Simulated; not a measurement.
# BAs (F-43m), one atom moved along a line

Theory: DFT PBE, scalar-relativistic, plane waves, PAW. Cutoff 420 eV, Γ-centred 6×6×6 k-points, Gaussian smearing of 0.05 eV. No spin polarisation. Energies are free energies at this smearing, counted from the undisturbed cell; pressure is positive in compression.

Reference structure (relaxed at this level):

```
CELL_PARAMETERS angstrom
4.80882 0.00000 0.00000
0.00000 -4.80882 0.00000
0.00000 0.00000 -4.80882
ATOMIC_POSITIONS crystal
B 0.00000 0.00000 0.00000
B 0.50000 0.50000 0.00000
B 0.50000 0.00000 0.50000
B 0.00000 0.50000 0.50000
As 0.75000 0.75000 0.75000
As 0.25000 0.25000 0.75000
As 0.25000 0.75000 0.25000
As 0.75000 0.25000 0.25000
```

Atom 5 (As) is moved by x along the Cartesian unit vector (0.000, 1.000, 0.000); the cell and all other atoms stay fixed.

x (Å), ΔE (meV/cell) and a bar:
```
  -0.1000       94.9 ##############################
  -0.0600       34.2 ###########
  -0.0200        3.8 #
   0.0000        0.0
   0.0300        8.6 ###
   0.0400       15.2 #####
   0.0500       23.8 ########
   0.0700       46.6 ###############
   0.0800       60.8 ###################
   0.0900       76.9 ########################
```

By symmetry 0.1000 repeats -0.1000, -0.0800 repeats 0.0800, 0.0600 repeats -0.0600, -0.0400 repeats 0.0400, 0.0200 repeats -0.0200 in energy, with the opposite slope along the path.

Run times: 10 of the runs behind this (PBE single point; inputs of 8 atoms) needed 3.8 to 13 s of wall time each (median 9.8 s), on one thread of Intel Xeon 6975P-C (Granite Rapids). Launch command: `dft run input.yaml --threads 1 --pin off --max-ram 2560MiB --backend cpu --events-out ev --progress --plain --runs-dir out`. The hosts were shared with other jobs. The program was a development build.
